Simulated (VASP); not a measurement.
Write the native input for VASP 6.6.1 that does the following.

```
Task                   : band structure
Functional             : PBE
Dispersion             : TS-HI
Potentials or basis    : VASP PAW PBE potentials, release 64 (P_h, Al)
Cutoff                 : 900 eV
k mesh                 : 5 × 5 × 5
Occupations            : fermi-dirac, width 0.05 eV
Spin                   : no spin polarisation
Further INCAR settings : ALGO = Fast; EDIFF = 1e-06
```

The structure of AlP lies in POSCAR:

```
P  Al
 1.0000000000000000
     5.4509999999999996    0.0000000000000000    0.0000000000000000
     0.0000000000000000    5.4509999999999996    0.0000000000000000
     0.0000000000000000    0.0000000000000000    5.4509999999999996
 P   Al 
   4   4
Cartesian
  1.3627499999999999  1.3627499999999999  1.3627499999999999
  1.3627499999999999  4.0882499999999995  4.0882499999999995
  4.0882499999999995  4.0882499999999995  1.3627499999999999
  4.0882499999999995  1.3627499999999999  4.0882499999999995
  0.0000000000000000  0.0000000000000000  0.0000000000000000
  0.0000000000000000  2.7254999999999998  2.7254999999999998
  2.7254999999999998  0.0000000000000000  2.7254999999999998
  2.7254999999999998  2.7254999999999998  0.0000000000000000
```

These files were run (other wordings do the same):

AlP.cif

```cif
data_AlP
_cell_length_a 5.45100000
_cell_length_b 5.45100000
_cell_length_c 5.45100000
_cell_angle_alpha 90.00000000
_cell_angle_beta 90.00000000
_cell_angle_gamma 90.00000000
_space_group_name_H-M_alt 'F-43m'
_space_group_name_Hall 'F -4 2 3'
_space_group_IT_number 216
loop_
_space_group_symop_operation_xyz
'x,y,z'
'y,-x,-z'
'-x,-y,z'
'-y,x,-z'
'x,-y,-z'
'y,x,z'
'-x,y,-z'
'-y,-x,z'
'z,x,y'
'-z,y,-x'
'z,-x,-y'
'-z,-y,x'
'-z,x,-y'
'z,y,x'
'-z,-x,y'
'z,-y,-x'
'y,z,x'
'-x,-z,y'
'-y,z,-x'
'x,-z,-y'
'-y,-z,x'
'x,z,y'
'y,-z,-x'
'-x,z,-y'
'x,y+1/2,z+1/2'
'y,-x+1/2,-z+1/2'
'-x,-y+1/2,z+1/2'
'-y,x+1/2,-z+1/2'
'x,-y+1/2,-z+1/2'
'y,x+1/2,z+1/2'
'-x,y+1/2,-z+1/2'
'-y,-x+1/2,z+1/2'
'z,x+1/2,y+1/2'
'-z,y+1/2,-x+1/2'
'z,-x+1/2,-y+1/2'
'-z,-y+1/2,x+1/2'
'-z,x+1/2,-y+1/2'
'z,y+1/2,x+1/2'
'-z,-x+1/2,y+1/2'
'z,-y+1/2,-x+1/2'
'y,z+1/2,x+1/2'
'-x,-z+1/2,y+1/2'
'-y,z+1/2,-x+1/2'
'x,-z+1/2,-y+1/2'
'-y,-z+1/2,x+1/2'
'x,z+1/2,y+1/2'
'y,-z+1/2,-x+1/2'
'-x,z+1/2,-y+1/2'
'x+1/2,y,z+1/2'
'y+1/2,-x,-z+1/2'
'-x+1/2,-y,z+1/2'
'-y+1/2,x,-z+1/2'
'x+1/2,-y,-z+1/2'
'y+1/2,x,z+1/2'
'-x+1/2,y,-z+1/2'
'-y+1/2,-x,z+1/2'
'z+1/2,x,y+1/2'
'-z+1/2,y,-x+1/2'
'z+1/2,-x,-y+1/2'
'-z+1/2,-y,x+1/2'
'-z+1/2,x,-y+1/2'
'z+1/2,y,x+1/2'
'-z+1/2,-x,y+1/2'
'z+1/2,-y,-x+1/2'
'y+1/2,z,x+1/2'
'-x+1/2,-z,y+1/2'
'-y+1/2,z,-x+1/2'
'x+1/2,-z,-y+1/2'
'-y+1/2,-z,x+1/2'
'x+1/2,z,y+1/2'
'y+1/2,-z,-x+1/2'
'-x+1/2,z,-y+1/2'
'x+1/2,y+1/2,z'
'y+1/2,-x+1/2,-z'
'-x+1/2,-y+1/2,z'
'-y+1/2,x+1/2,-z'
'x+1/2,-y+1/2,-z'
'y+1/2,x+1/2,z'
'-x+1/2,y+1/2,-z'
'-y+1/2,-x+1/2,z'
'z+1/2,x+1/2,y'
'-z+1/2,y+1/2,-x'
'z+1/2,-x+1/2,-y'
'-z+1/2,-y+1/2,x'
'-z+1/2,x+1/2,-y'
'z+1/2,y+1/2,x'
'-z+1/2,-x+1/2,y'
'z+1/2,-y+1/2,-x'
'y+1/2,z+1/2,x'
'-x+1/2,-z+1/2,y'
'-y+1/2,z+1/2,-x'
'x+1/2,-z+1/2,-y'
'-y+1/2,-z+1/2,x'
'x+1/2,z+1/2,y'
'y+1/2,-z+1/2,-x'
'-x+1/2,z+1/2,-y'
loop_
_atom_site_label
_atom_site_type_symbol
_atom_site_symmetry_multiplicity
_atom_site_Wyckoff_symbol
_atom_site_fract_x
_atom_site_fract_y
_atom_site_fract_z
_atom_site_occupancy
P1 P 4 c 0.2500000000 0.2500000000 0.2500000000 1
Al1 Al 4 a 0.0000000000 0.0000000000 0.0000000000 1
```

INCAR.step1

```
ALGO     = Fast           # electronic algorithm
EDIFF    = 1E-6           # SCF threshold, eV
ENCUT    = 900            # plane-wave cutoff, eV
GGA      = PE             # functional
ISIF     = 2              # what is computed and relaxed
ISMEAR   = -1             # smearing method
IVDW     = 21             # dispersion correction
LASPH    = T              # aspherical terms in the spheres
LCHARG   = T              # write CHGCAR
LREAL    = F              # projectors in reciprocal space
LWAVE    = F              # write WAVECAR
NELM     = 80             # most SCF steps
PREC     = Accurate       # precision mode
SIGMA    = 0.05           # smearing width, eV
```

KPOINTS.step1

```
k-points
0
Gamma
  5 5 5
```

INCAR.step2

```
ALGO     = Fast           # electronic algorithm
EDIFF    = 1E-6           # SCF threshold, eV
ENCUT    = 900            # plane-wave cutoff, eV
GGA      = PE             # functional
ICHARG   = 11             # starting density
ISIF     = 2              # what is computed and relaxed
ISMEAR   = 0              # smearing method
IVDW     = 21             # dispersion correction
LASPH    = T              # aspherical terms in the spheres
LCHARG   = F              # write CHGCAR
LREAL    = F              # projectors in reciprocal space
LWAVE    = F              # write WAVECAR
NELM     = 80             # most SCF steps
PREC     = Accurate       # precision mode
SIGMA    = 0.05           # smearing width, eV
```

KPOINTS.step2

```
path GXMGRX,MR
10
line-mode
reciprocal
 0.0000000000  0.0000000000  0.0000000000  G
 0.0000000000  0.5000000000  0.0000000000  X

 0.0000000000  0.5000000000  0.0000000000  X
 0.5000000000  0.5000000000  0.0000000000  M

 0.5000000000  0.5000000000  0.0000000000  M
 0.0000000000  0.0000000000  0.0000000000  G

 0.0000000000  0.0000000000  0.0000000000  G
 0.5000000000  0.5000000000  0.5000000000  R

 0.5000000000  0.5000000000  0.5000000000  R
 0.0000000000  0.5000000000  0.0000000000  X

 0.5000000000  0.5000000000  0.0000000000  M
 0.5000000000  0.5000000000  0.5000000000  R
```

Potentials or basis: VASP PAW PBE potentials, release 64 (P_h, Al).

Launch:

```bash
$ ase convert -i cif -o vasp AlP.cif POSCAR
$ cat potpaw_PBE.64/P_h/POTCAR potpaw_PBE.64/Al/POTCAR > POTCAR
$ cp INCAR.step1 INCAR
$ cp KPOINTS.step1 KPOINTS
$ mpirun -np 1 vasp_std > vasp.out
$ cp INCAR.step2 INCAR
$ cp KPOINTS.step2 KPOINTS
$ mpirun -np 1 vasp_std > vasp.out
```

It gave:

```json
{
 "Band gap on the k mesh": "1.57 eV",
 "Band gap along the path": "1.57 eV",
 "Dispersion energy per atom": "-0.194 eV"
}
```

Caveat: the log is that of the step along the path at fixed density, whose energy, stress, charges and moments have no meaning.

Run time: 20 min on 1 thread of Intel(R) Xeon(R) Platinum 8488C (Sapphire Rapids) (shared host), peak memory 0.6 GiB.
